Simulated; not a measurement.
Here is an input file for Th, space group Im-3m. Write the same calculation for the Python package.

```yaml
crystal:
  lattice:
    - [-2.055, 2.055, 2.055]
    - [2.055, -2.055, 2.055]
    - [2.055, 2.055, -2.055]
  atoms:
    - { symbol: Th, position: [0.0, 0.0, 0.0] }
kpoints:
  mp_grid: { grid: [9, 9, 9] }
hamiltonian:
  xc: pbesol
  pseudopotentials: { kind: all_electron, lapw: {} }
scf:
  occupations: { method: fermi_dirac, width: 0.1 }
output:
  stress: true
```

The program run on that file:
```console
$ dft run input.yaml --threads 1 --pin off --max-ram 3072MiB --backend cpu --events-out ev --progress --plain --runs-dir out
LAPW: plane waves up to 6.325 Å⁻¹, error target 2.5e-4 eV per atom; small_component_spin mean_spin; Th in spheres of 1.780 Å, 30 of its electrons in bands, Dirac shells [] (how accurate: hamiltonian.pseudopotentials.lapw.basis_error, Limitations)
Engine: dft, aarch64-unknown-linux-gnu
Pseudopotentials: kind: all_electron
Pseudopotential: Th, LAPW, valence charge 30, lapw/all_electron/scalar/gaussian/Th, Koelling and Harmon's equation, gaussian nucleus
Functional definition: PBEsol
  exchange = pbesol_x
  correlation = pbesol_c
Crystal: 1 atoms, lattice volume = 34.713 Å³
Basis set: ecut = 152.44443636273013 eV, 141 PW (Γ), exchange–correlation at level 2
Bands: 19, of which v1, the nominal top of the filled ones, is band 15 counted from 1 (14 counted from 0)
Symmetry: 48 space group operations
Space group: Im-3m (ITA 229), of the structure as read, at distance tolerance 3.3e-5 Å
k-points: 35 of 729
Non-local potential: Th, projectors of the file, none
Initial density: superposition of atomic densities (chi_scale 0.1, normalization cell)
Initial wavefunctions: plane waves of lowest kinetic energy (no species holds an atomic orbital)
Functional: x = pbesol(κ = 0.804, μ = 0.12345679012345678), c = pbesol(β = 0.046)
iter 1 solved again at ethr=2.68e-5 eV; its pass at ethr=1.00e-1 eV (dr2=8.03e-3 eV) is discarded
SCF iter   1: F=—  HF=-719125.072533 eV  |F-HF|=—  |Δ(HF+E_count)|=         —  Δρ=4.68e-3  dr2=8.07e-3  ethr=2.68e-5  ⟨swp⟩=3.7  Hψ=4597  notcnv=0
preconditioner: auto → Kerker (q_TF=auto, 2.663 Å⁻¹)  [metal: Δε(μ)=0.036 eV  Ē_g=12.365 eV  σ=0.100 eV  W_gap=0.09  n_scr=12 (ndim 8)  ℏωp=19.9 eV  f_vac=0.000  D(μ)=2.27/eV (n_scr^D=18)]
SCF iter   2: F=—  HF=-719125.071494 eV  |F-HF|=—  |Δ(HF+E_count)|=   1.04e-3  Δρ=3.24e-3  dr2=4.40e-3  ethr=2.68e-5  ⟨swp⟩=2.0  Hψ=2167  notcnv=0
SCF iter   3: F=—  HF=-719125.071160 eV  |F-HF|=—  |Δ(HF+E_count)|=   3.34e-4  Δρ=1.06e-3  dr2=6.81e-4  ethr=1.47e-5  ⟨swp⟩=2.0  Hψ=2167  notcnv=0
iter 4 solved again at ethr=1.01e-7 eV; its pass at ethr=2.27e-6 eV (dr2=3.02e-5 eV) is discarded
SCF iter   4: F=—  HF=-719125.071229 eV  |F-HF|=—  |Δ(HF+E_count)|=   6.93e-5  Δρ=2.40e-4  dr2=3.02e-5  ethr=1.01e-7  ⟨swp⟩=2.0  Hψ=3530  notcnv=0
SCF iter   5: F=—  HF=-719125.071204 eV  |F-HF|=—  |Δ(HF+E_count)|=   2.52e-5  Δρ=1.83e-4  dr2=1.19e-5  ethr=1.01e-7  ⟨swp⟩=2.6  Hψ=2196  notcnv=0
SCF iter   6: F=—  HF=-719125.071204 eV  |F-HF|=—  |Δ(HF+E_count)|=   8.01e-8  Δρ=5.98e-5  dr2=1.36e-6  ethr=3.97e-8  ⟨swp⟩=2.0  Hψ=2168  notcnv=0
SCF iter   7: F=—  HF=-719125.071204 eV  |F-HF|=—  |Δ(HF+E_count)|=   3.33e-7  Δρ=1.36e-5  dr2=6.63e-8  ethr=4.54e-9  ⟨swp⟩=2.0  Hψ=2167  notcnv=0
SCF iter   8: F=-719125.071204 eV  HF=-719125.071204 eV  |F-HF|=4.66e-10  |Δ(HF+E_count)|=   5.58e-8  Δρ=4.35e-6  dr2=4.48e-9  ethr=2.21e-10  ⟨swp⟩=2.2  Hψ=2174  notcnv=0
SCF 1 converged in 8 iterations: F = -719125.071204 eV  dr2 = 4.48e-9
SCF converged after 8 iterations
Free energy (F): -719125.071204 eV
Harris-Foulkes:  -719125.071204 eV  (|F-HF|=4.66e-10)
Internal energy: -719124.997779 eV  (E = F + TS)
E sigma→0 (E₀):  -719125.034491 eV
Entropy (-TS):   -0.073425 eV (-73.425 meV/atom)
Fermi energy:    19.183627 eV
--- Per-component energies (eV) ---
  E_band       = -2104.595130
  E_kinetic    = 858575.336673
  E_xc         = -12258.305519
  E_electrostatic = -1565442.028932  (all electrons and nuclei)
  E_smearing   = -0.073425  (= −TS)
  E_closure    = 0.000000  (closes the sum)
  E_atoms      = -719117.436149  (free atoms, spherical and without spin; not in F)
  Σ components = -719125.071204   (vs F -719125.071204, Δ=0.00e0)
  Basis errors (estimates in eV, not in F): energy 9.7e-5 per atom: plane waves 8.5e-5 (4.5e-5 summed), levels above the bands 8.5e-9, relativity 1.1e-8, radial functions 1.2e-5, core shells 4.0e-9; eigenvalues (radial functions only) 1.7e-7; not estimated: angular momenta, meshes, grids; target (lapw.basis_error) 2.5e-4; muffin-tin radii Th 1.780 Å
--- Stress (GPa, compression-positive) ---
       -6.042362      -0.000000      -0.000000
       -0.000000      -6.042362      -0.000000
       -0.000000      -0.000000      -6.042362
  P = ⅓ Tr σ = -6.0424 GPa (-60.424 kbar)
```

`lapw_th.py`:
```python
# -*- coding: utf-8 -*-
'''All-electron LAPW single point of Th.'''

import dft as az
import numpy as np

lattice = az.Lattice.of(
    (-2.055, 2.055, 2.055),
    (2.055, -2.055, 2.055),
    (2.055, 2.055, -2.055),
)
sites = [
    ('Th', (0.0, 0.0, 0.0)),
]
system = az.Crystal(lattice=lattice)
for symbol, position in sites:
    system = system.atom(symbol, position)

calculation = system.calculation()
calculation = calculation.functional(az.Functional.PBESOL).kpoints(9, 9, 9)
calculation = calculation.occupations('fermi_dirac', width=0.1)
calculation = calculation.pseudopotentials('all_electron', lapw=True)
calculation = calculation.stress()
session = calculation.session()
planned = session.plan(threads=1)
outcome = planned.execute()
rep = outcome.report

energy = rep['free_energy_ev']
print('Th: {:.6f} eV = {:.6f} Ry = {:.6f} Ha'.format(energy, energy / 13.605693, energy / 27.211386))
print('Fermi level {:.4f} eV, {} k-points, {} symmetry operations'.format(rep['fermi_energy_ev'], rep['n_kpoints'], rep['n_symmetry_ops']))

# principal values and the von Mises stress of the deviator
principal = np.linalg.eigvalsh(np.array(rep['stress_gpa']))
mises = np.sqrt(0.5 * sum((principal[i] - principal[i - 1]) ** 2 for i in range(3)))
print('principal stresses (GPa, compression positive):', np.round(principal, 3))
print(f'mean {principal.mean():.3f} GPa, von Mises {mises:.3f} GPa, PV = {principal.mean() * rep["setup"]["cell_volume_ang3"] / 160.21766:.4f} eV')

errors = rep['lapw_basis_errors']
print(f'estimated basis error {1000 * errors["total_ev_per_atom"]:.3f} meV/atom, target {1000 * errors["basis_error_target_ev_per_atom"]:.3f}')
for sphere in errors['spheres']:
    print(f'  {sphere["species"]:2s} muffin-tin radius {sphere["muffin_tin_radius_ang"]:.3f} A, core shells {sphere["core_shells"]}')
```

```console
$ python lapw_th.py
Th: -719125.071204 eV = -52854.718330 Ry = -26427.359165 Ha
Fermi level 19.1836 eV, 35 k-points, 48 symmetry operations
principal stresses (GPa, compression positive): [-6.042 -6.042 -6.042]
mean -6.042 GPa, von Mises 0.000 GPa, PV = -1.3092 eV
estimated basis error 0.097 meV/atom, target 0.250
  Th muffin-tin radius 1.780 A, core shells 10
```

Notes:
- All-electron totals depend on functional, relativistic treatment and basis; only differences at equal settings carry meaning.
- For a metal this k-point mesh is coarse: on a finer one energies can move by several to tens of meV an atom and pressures by half a GPa or more, differences at one mesh by less.
- Only differences from the Fermi energy are physical; the zero of the scale is a convention.
- Spin-orbit coupling, which matters for elements this heavy, is left out.
- At these settings the cell as given stands under about -6 GPa, so it isn't at this functional's equilibrium volume.
- This isn't the structure that Th takes at ambient conditions.
- Hardware and time: 3.5 s on 1 thread of Arm Neoverse V2, with other jobs on the host, peak memory 0.33 GiB.

(A comment or docstring line of the script was reworded after the run, the code is as it ran; lines on the test bed's own set-up are left out of the output.)
